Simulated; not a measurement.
# Stress against strain in SiC

```
CELL_PARAMETERS angstrom
3.07600 0.00000 0.00000
-1.53800 2.66389 0.00000
0.00000 0.00000 5.04800
ATOMIC_POSITIONS crystal
Si 0.33333 0.66667 0.00000
Si 0.66667 0.33333 0.50000
C 0.33333 0.66667 0.38500
C 0.66667 0.33333 0.88500
```

Atom numbers follow the list: Si1, Si2, C3, C4.

The geometry is COD entry 9008875, unchecked; take it as a test cell.

Theory: DFT, PBE, all-electron LAPW, scalar-relativistic.

Settings: a Γ-centred 15×15×8 k mesh, Fermi–Dirac smearing of 0.08 eV, basis error target 1 meV/atom, no spin polarisation.

The strain is applied along the Cartesian axes of the cell as listed (γ is the engineering shear, twice εxy = εyz = εzx). Fractional coordinates are held (clamped ions).

σ is the change of stress from the unstrained cell, whose pressure is 3.71 GPa (positive in compression); in σ tension is positive, so slopes are stress–strain coefficients at that pressure.

Only quantities that a quadratic follows smoothly over the whole series are listed; rougher ones are left out.

```tsv
γ	σxy (GPa)	σyz (GPa)
-0.0300	-7.31	-4.99
-0.0200	-4.88	-3.34
0.0000	0.00	0.00
0.0100	2.44	1.68
0.0200	4.89	3.36
0.0300	7.34	5.05
```

Fit the series and read off the stiffness at zero strain.

Least-squares fits y = p0 + p1 x + p2 x² to the rows give σxy (GPa): p1 = 244, p2 = 19; σyz (GPa): p1 = 167, p2 = 33.

One run, at γ = -0.0100, is withheld. Predict its row.

The fits give -2.44, -1.67; the run gave -2.44, -1.67.

Run times: 7 timed runs behind this (inputs of 4 atoms) took 63 s to 6.8 min of wall time each (median 3.8 min), on one thread of Intel Xeon 6975P-C (Granite Rapids) or Intel Xeon Platinum 8488C (Sapphire Rapids). Launch command: `dft run input.yaml --threads 1 --pin off --max-ram 4096MiB --backend cpu --events-out ev --progress --plain --runs-dir out`. The hosts were shared, and the program was a development build.
